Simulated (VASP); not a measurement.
# WO3 under changes of volume

One of the cells (14.061 Å³/atom); the others are scaled copies at fixed shape and fractional positions:

```
W O
1.0
     3.83141    0.00000    0.00000
     0.00000    3.83141    0.00000
     0.00000    0.00000    3.83141
W O
1 3
Direct
  0.00000 0.00000 0.00000
  0.50000 0.00000 0.00000
  0.00000 0.50000 0.00000
  0.00000 0.00000 0.50000
```

The cell comes from a database or a generator and needn't be the stable form of this composition.

* Program: VASP 6.6.1
* Functional: PBEsol
* Potentials or basis: VASP PAW PBE potentials, release 64 (W_sv, O)
* Cutoff: 520 eV
* k mesh: 7 × 7 × 7
* Occupations: fermi-dirac, width 0.05 eV
* Spin: no spin polarisation

| volume (Å³/atom) | energy over the lowest point (meV/atom) | pressure (GPa) | gap on the mesh (eV) |
| --- | --- | --- | --- |
| 12.958 | 43.38 | 18.0 | 0.69 |
| 13.234 | 17.62 | 11.5 | 0.67 |
| 13.510 | 2.50 | 5.7 | 0.64 |
| 14.061 | 0.00 | -4.3 | 0.59 |
| 14.337 | ? | ? | ? |
| 14.612 | 28.31 | -12.3 | 0.54 |

Task: What does the run at 14.337 Å³/atom give?

Result: Energy over the lowest point 10.74 meV/atom; pressure -8.5 GPa; gap on the mesh 0.56 eV.

Worked out: A Birch-Murnaghan fit of order 3 (a polynomial in V^(-2/3)) to the other rows has its minimum at 13.82 Å³/atom with B0 = V·E''(V) = 246 GPa and B' = 4.4. It gives 10.73 meV/atom at 14.337 Å³/atom, against the run's 10.74, and -dE/dV = -8.3 GPa, against -8.5. A straight line through the other rows of the gap, of slope -1.27 eV per unit of ln V, gives 0.56 eV, against the run's 0.56.

Energies are extrapolated to zero smearing.

Caveats: the PAW data sets were made with another functional, which shifts forces and pressure a little; spin-orbit coupling is left out, which moves the levels of the heavy elements; an odd mesh through Γ misses points on the zone boundary, where band edges often lie.

Run times: 6 timed runs behind this (PBEsol equation of state; inputs of 4 atoms) needed 12 to 19 s of wall time each (median 13 s), on one MPI rank of Intel Xeon Platinum 8488C (Sapphire Rapids). Launch command: `mpirun -np 1 vasp_std > vasp.out`. The hosts were shared, so the times are rough.
